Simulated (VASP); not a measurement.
Wanted: the native input for a VASP 6.6.1 run.

```yaml
Task: single point
Functional: PBE
Potentials_or_basis: VASP PAW PBE potentials, release 64 (Cs_sv, H)
Cutoff: 520 eV
k_mesh: 6 × 6 × 6
Occupations: gaussian, width 0.1 eV
Spin: no spin polarisation
Dipole_correction: no
Further_INCAR_settings: ALGO = Normal; EDIFF = 1e-06; NBANDS = 12
```

The structure of CsH lies in POSCAR:

```
CsH
1.0
    0.0000000000      3.1880000000      3.1880000000
    3.1880000000      0.0000000000      3.1880000000
    3.1880000000      3.1880000000      0.0000000000
Cs H
1 1
Direct
    0.0000000000      0.0000000000      0.0000000000
    0.5000000000      0.5000000000      0.5000000000
```

One way to write it, as run:

INCAR

```
ALGO = Normal
EDIFF = 1E-6
ENCUT = 520
GGA = PE
ISIF = 2
ISMEAR = 0
LASPH = True
LCHARG = False
LREAL = False
LWAVE = False
NBANDS = 12
NELM = 60
PREC = Accurate
SIGMA = 0.1
```

KPOINTS

```
k-points
0
Gamma
  6 6 6
```

Potentials or basis: VASP PAW PBE potentials, release 64 (Cs_sv, H).

Run with:

```console
$ cat potpaw_PBE.64/Cs_sv/POTCAR potpaw_PBE.64/H/POTCAR > POTCAR
$ mpirun -np 1 vasp_std > vasp.out
```

It gave:

```
Pressure               : 0.3 GPa
Band gap on the k mesh : 2.31 eV, direct
```

Caveat: spin-orbit coupling is left out, which moves the levels of the heavy elements.

Wall time 6.1 s on 1 thread of Intel(R) Xeon(R) 6975P-C (Granite Rapids), with other jobs on the host, peak memory 0.2 GiB.
